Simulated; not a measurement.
# Zr (Im-3m): a series of runs

Runs on Zr. Level: LDA. Tasks: single point, equation of state.

Program: an electronic-structure code. These are calculated values, not measurements. Logs are shortened: lines on timing, memory, paths and dates and some standing lists are left out, and cuts for length are marked.

## 1. Starting point

Symmetry: Im-3m, No. 229, cubic system. The conventional cell has a = 3.620 Å, b = 3.620 Å, c = 3.620 Å, α = 90.00°, β = 90.00°, γ = 90.00°. Around Zr (site symmetry m-3m) lie 8 Zr at 3.14 Å.

This isn't the form of Zr at room conditions, which is hcp.

## 2. Single point, LDA, 22.30 Å³/atom (volume scaled by 0.94)

Contents of input.yaml:

```yaml
crystal:
  lattice:
    - [-1.7730508568, 1.7730508568, 1.7730508568]
    - [1.7730508568, -1.7730508568, 1.7730508568]
    - [1.7730508568, 1.7730508568, -1.7730508568]
  atoms:
    - { symbol: Zr, position: [0.0, 0.0, 0.0] }
hamiltonian:
  xc: lda
  pseudopotentials: { kind: paw }
kpoints:
  mp_grid: { grid: [10, 10, 10] }
scf:
  occupations: { method: fermi_dirac, width: 0.05 }
output:
  forces: true
  stress: true
  eigenvalues: true
  write_density: true
  write_potential: true
  elf: true
  volumetric_format: npy
```

Potentials or basis: built-in PAW.

On the command line:

```console
dft run input.yaml --threads 2 --pin off --max-ram 5632MiB --backend cpu --events-out ev --progress --plain --runs-dir out
```

Log:

```text
Warning: RAYON_NUM_THREADS=2 ignored (pool sized by the plan → 2); use --threads N
Engine: dft, aarch64-unknown-linux-gnu
Pseudopotentials: kind: paw
Pseudopotential: Zr, paw, valence charge 12, recommended cutoff 420 eV (normal), Zr.paw
Functional definition: SPW92
  exchange = slater_x
  correlation = pw_c
Crystal: 1 atoms, lattice volume = 22.296 Å³
Basis set: ecut = 420 eV, 429 PW (Γ)
Bands: 10, of which v1, the nominal top of the filled ones, is band 6 counted from 1 (5 counted from 0)
Symmetry: 48 space group operations
Space group: Im-3m (ITA 229), of the structure as read, at distance tolerance 2.8e-5 Å
k-points: 47 of 1000
Non-local potential: Zr, projectors of the file, l = 0: 3, l = 1: 2, l = 2: 2, l = 3: 2
PAW form: soft (Blöchl's): semilocal exchange-correlation on the pseudo side does not see the compensation charge
PAW frozen core: Zr, regenerated for the run's functional, and the local potential with it (the file was generated under x = pbe(κ = 0.804, μ = 0.2195149727645171), c = pbe(β = 0.06672455060314922))
PAW one-centre angular grid: Zr, 590 points (default); XC on 64 Gauss nodes
Initial density: superposition of atomic densities (neutral atoms: chi_scale 0, normalization atom), corrected by the library's trained network
Initial wavefunctions: pseudopotential atomic-orbital guess
Functional: x = slater, c = lda
SCF iter   1: F=—  HF=-4077.413070 eV  |F-HF|=—  |Δ(HF+E_count)|=         —  Δρ=5.74e-3  dr2=4.58e-3  ethr=1.77e-3  ⟨swp⟩=5.1  Hψ=2646  notcnv=0
preconditioner: auto → none  [metal: Δε(μ)=0.016 eV  Ē_g=5.112 eV  σ=0.050 eV  W_gap=0.08  n_scr=0 (ndim 8)  ℏωp=15.7 eV  f_vac=0.000  D(μ)=1.63/eV (n_scr^D=18)]
SCF iter   2: F=—  HF=-4077.412124 eV  |F-HF|=—  |Δ(HF+E_count)|=   9.46e-4  Δρ=2.64e-3  dr2=6.42e-4  ethr=3.82e-5  ⟨swp⟩=1.1  Hψ=853  notcnv=0
SCF iter   3: F=—  HF=-4077.412195 eV  |F-HF|=—  |Δ(HF+E_count)|=   7.07e-5  Δρ=5.39e-4  dr2=2.74e-5  ethr=5.35e-6  ⟨swp⟩=1.0  Hψ=470  notcnv=0
SCF iter   4: F=—  HF=-4077.412200 eV  |F-HF|=—  |Δ(HF+E_count)|=   4.35e-6  Δρ=2.46e-5  dr2=4.92e-8  ethr=2.28e-7  ⟨swp⟩=1.1  Hψ=487  notcnv=0
iter 5 did not close the SCF: its close was put off for the readings that it lacked (scf_convergence_deferred on its scf_iter line)
SCF iter   5: F=-4077.412200 eV  HF=-4077.412200 eV  |F-HF|=4.57e-10  |Δ(HF+E_count)|=   4.94e-8  Δρ=4.21e-6  dr2=1.54e-9  ethr=4.10e-10  ⟨swp⟩=2.1  Hψ=751  notcnv=0
SCF iter   6: F=-4077.412200 eV  HF=-4077.412200 eV  |F-HF|=3.18e-11  |Δ(HF+E_count)|=  2.89e-10  Δρ=1.06e-6  dr2=8.98e-11  ethr=1.29e-11  ⟨swp⟩=4.5  Hψ=2079  notcnv=0
SCF 1 converged in 6 iterations: F = -4077.412200 eV  dr2 = 8.98e-11
SCF converged after 6 iterations
Free energy (F): -4077.412200 eV
Harris-Foulkes:  -4077.412200 eV  (|F-HF|=3.18e-11)
Internal energy: -4077.398839 eV  (E = F + TS)
E sigma→0 (E₀):  -4077.405519 eV
Entropy (-TS):   -0.013361 eV (-13.361 meV/atom)
Fermi energy:    14.184261 eV
--- Per-component energies (eV) ---
  E_band       = -89.661998
  E_kinetic    = 334.149844
  E_local      = -612.130192  (includes V_loc(G=0)·N_el)
  E_nonlocal   = 85.410767
  E_hartree    = 188.789234
  E_xc         = -160.439508
  E_vxc        = -190.582801  (∫ρ·V_xc dr)
  E_paw        = -2849.545991  (= ΣΔE_a)
  E_vpaw       = -84.088043  (= ΣTr[D̂ρ^β])
  E_aug_tail   = 0.000023  (compensation charges beyond the density's cutoff)
  E_ewald      = -1064.003419
  E_core_change = 0.370401  (= ΣΔE_core)
  E_smearing   = -0.013361  (= −TS)
  E_closure    = 0.000000  (closes the sum)
  Σ components = -4077.412200   (vs F -4077.412200, Δ=0.00e0)
--- Forces (eV/Å), atoms counted from 1 ---
  atom   1  Zr    -0.00000000     0.00000000     0.00000000
  max |Σ_I F_I| component: 1.69e-32 eV/Å
--- Stress (GPa, compression-positive) ---
       -5.380133      -0.000000      -0.000000
        0.000000      -5.380133       0.000000
       -0.000000      -0.000000      -5.380133
  P = ⅓ Tr σ = -5.3801 GPa (-53.801 kbar)
--- Band table (eV; the first three rows and the last of 47) ---
  k-point 0: bands = ["-34.1072", "-11.5947", "-11.5947", "-11.5947", "8.7283", "15.2682", "15.2682", "15.2682", "17.8746", "17.8746"]
  k-point 1: bands = ["-34.0899", "-11.7100", "-11.6296", "-11.5956", "9.0823", "15.0362", "15.1786", "15.6161", "17.5491", "17.8735"]
  k-point 2: bands = ["-34.0445", "-12.0026", "-11.7198", "-11.5981", "10.0010", "14.4986", "14.7855", "16.6214", "17.3137", "17.9281"]
  k-point 46: bands = ["-33.7941", "-12.3617", "-12.3617", "-12.3617", "11.4472", "11.4472", "20.0817", "20.0817", "20.0817", "21.8845"]
```

Run time: 0.54 s. Hardware: 2 threads of Arm Neoverse V2, shared host; peak memory 0.27 GiB.

Results:

* Free energy: -4077.4122 eV
* Pressure: -5.4 GPa
* Band gap on the k mesh: none (metal or under the smearing width)

Caveat: the PAW data sets come from PBE, with cores solved anew for the run's functional, which leaves a small shift of forces and pressure.

## 3. Single point, LDA, 22.77 Å³/atom (volume scaled by 0.96)

Contents of input.yaml:

```yaml
crystal:
  lattice:
    - [-1.7855375418, 1.7855375418, 1.7855375418]
    - [1.7855375418, -1.7855375418, 1.7855375418]
    - [1.7855375418, 1.7855375418, -1.7855375418]
  atoms:
    - { symbol: Zr, position: [0.0, 0.0, 0.0] }
hamiltonian:
  xc: lda
  pseudopotentials: { kind: paw }
kpoints:
  mp_grid: { grid: [10, 10, 10] }
scf:
  occupations: { method: fermi_dirac, width: 0.05 }
output:
  forces: true
  stress: true
  eigenvalues: true
```

Potentials or basis: built-in PAW.

On the command line:

```console
dft run input.yaml --threads 2 --pin off --max-ram 5632MiB --backend cpu --events-out ev --progress --plain --runs-dir out
```

Run time: 0.43 s. Hardware: 2 threads of Arm Neoverse V2, shared host; peak memory 0.26 GiB.

The run converged. Its results:

```
Free energy            : -4077.3938 eV
Pressure               : -7.0 GPa
Band gap on the k mesh : none (metal or under the smearing width)
```

Caveat: the PAW data sets come from PBE, with cores solved anew for the run's functional, which leaves a small shift of forces and pressure.

## 4. Single point, LDA, 23.24 Å³/atom (volume scaled by 0.98)

Changes to input.yaml since step 3:

```diff
@@ -2,5 +2,5 @@
   lattice:
-    - [-1.7855375418, 1.7855375418, 1.7855375418]
-    - [1.7855375418, -1.7855375418, 1.7855375418]
-    - [1.7855375418, 1.7855375418, -1.7855375418]
+    - [-1.797851983, 1.797851983, 1.797851983]
+    - [1.797851983, -1.797851983, 1.797851983]
+    - [1.797851983, 1.797851983, -1.797851983]
   atoms:
```

On the command line:

```console
dft run input.yaml --threads 2 --pin off --max-ram 5632MiB --backend cpu --events-out ev --progress --plain --runs-dir out
```

Run time: 0.44 s. Hardware: 2 threads of Arm Neoverse V2, shared host; peak memory 0.26 GiB.

The run converged. Its results:

```yaml
Free_energy: -4077.3707 eV
Pressure: -8.5 GPa
Band_gap_on_the_k_mesh: none (metal or under the smearing width)
```

Caveat: the PAW data sets come from PBE, with cores solved anew for the run's functional, which leaves a small shift of forces and pressure.

## 5. Single point, LDA, 23.72 Å³/atom

Changes to input.yaml since step 4:

```diff
@@ -2,5 +2,5 @@
   lattice:
-    - [-1.797851983, 1.797851983, 1.797851983]
-    - [1.797851983, -1.797851983, 1.797851983]
-    - [1.797851983, 1.797851983, -1.797851983]
+    - [-1.81, 1.81, 1.81]
+    - [1.81, -1.81, 1.81]
+    - [1.81, 1.81, -1.81]
   atoms:
```

On the command line:

```console
dft run input.yaml --threads 2 --pin off --max-ram 5632MiB --backend cpu --events-out ev --progress --plain --runs-dir out
```

Wall time 0.43 s (2 threads of Arm Neoverse V2, shared host); peak memory 0.26 GiB.

Results (log left out):

```yaml
Free_energy: -4077.3435 eV
Pressure: -9.8 GPa
Band_gap_on_the_k_mesh: none (metal or under the smearing width)
```

Caveat: the PAW data sets come from PBE, with cores solved anew for the run's functional, which leaves a small shift of forces and pressure.

## 6. Single point, LDA, 24.19 Å³/atom (volume scaled by 1.02)

Changes to input.yaml since step 5:

```diff
@@ -2,5 +2,5 @@
   lattice:
-    - [-1.81, 1.81, 1.81]
-    - [1.81, -1.81, 1.81]
-    - [1.81, 1.81, -1.81]
+    - [-1.8219871043, 1.8219871043, 1.8219871043]
+    - [1.8219871043, -1.8219871043, 1.8219871043]
+    - [1.8219871043, 1.8219871043, -1.8219871043]
   atoms:
```

Potentials or basis: built-in PAW.

On the command line:

```console
dft run input.yaml --threads 2 --pin off --max-ram 5632MiB --backend cpu --events-out ev --progress --plain --runs-dir out
```

Wall time 0.44 s (2 threads of Arm Neoverse V2, shared host); peak memory 0.26 GiB.

It converged, with:

```yaml
Free_energy: -4077.3126 eV
Pressure: -11.0 GPa
Band_gap_on_the_k_mesh: none (metal or under the smearing width)
```

Caveat: the PAW data sets come from PBE, with cores solved anew for the run's functional, which leaves a small shift of forces and pressure.

## 7. Single point, LDA, 24.67 Å³/atom (volume scaled by 1.04)

Changes to input.yaml since step 6:

```diff
@@ -2,5 +2,5 @@
   lattice:
-    - [-1.8219871043, 1.8219871043, 1.8219871043]
-    - [1.8219871043, -1.8219871043, 1.8219871043]
-    - [1.8219871043, 1.8219871043, -1.8219871043]
+    - [-1.8338185209, 1.8338185209, 1.8338185209]
+    - [1.8338185209, -1.8338185209, 1.8338185209]
+    - [1.8338185209, 1.8338185209, -1.8338185209]
   atoms:
```

On the command line:

```console
dft run input.yaml --threads 2 --pin off --max-ram 5632MiB --backend cpu --events-out ev --progress --plain --runs-dir out
```

Wall time 0.44 s (2 threads of Arm Neoverse V2, shared host); peak memory 0.26 GiB.

It converged, with:

```yaml
Free_energy: -4077.2783 eV
Pressure: -12.1 GPa
Band_gap_on_the_k_mesh: none (metal or under the smearing width)
```

Caveat: the PAW data sets come from PBE, with cores solved anew for the run's functional, which leaves a small shift of forces and pressure.

## 8. Single point, LDA, 25.14 Å³/atom (volume scaled by 1.06)

Changes to input.yaml since step 7:

```diff
@@ -2,5 +2,5 @@
   lattice:
-    - [-1.8338185209, 1.8338185209, 1.8338185209]
-    - [1.8338185209, -1.8338185209, 1.8338185209]
-    - [1.8338185209, 1.8338185209, -1.8338185209]
+    - [-1.8454992086, 1.8454992086, 1.8454992086]
+    - [1.8454992086, -1.8454992086, 1.8454992086]
+    - [1.8454992086, 1.8454992086, -1.8454992086]
   atoms:
```

On the command line:

```console
dft run input.yaml --threads 2 --pin off --max-ram 5632MiB --backend cpu --events-out ev --progress --plain --runs-dir out
```

Run time: 0.44 s. Hardware: 2 threads of Arm Neoverse V2, shared host; peak memory 0.27 GiB.

Results (log left out):

* Free energy: -4077.2409 eV
* Pressure: -13.1 GPa
* Band gap on the k mesh: none (metal or under the smearing width)

Caveat: the PAW data sets come from PBE, with cores solved anew for the run's functional, which leaves a small shift of forces and pressure.

## 9. Equation of state, LDA

Potentials or basis: built-in PAW.

No new run: the results of the series are fitted here.

Results:

```
Equilibrium volume : 20.99 Å³/atom (rough: see the caveat)
Bulk modulus       : 100 GPa (rough)
```

Energy against volume, from the lowest point:
```
volume (Å³/atom)  energy (meV/atom)
          22.296               0.00
          22.770              18.43
          23.245              41.49
          23.719              68.67
          24.193              99.58
          24.668             133.87
          25.142             171.26
```

Caveat: the minimum lies near or beyond the end of the volumes run.
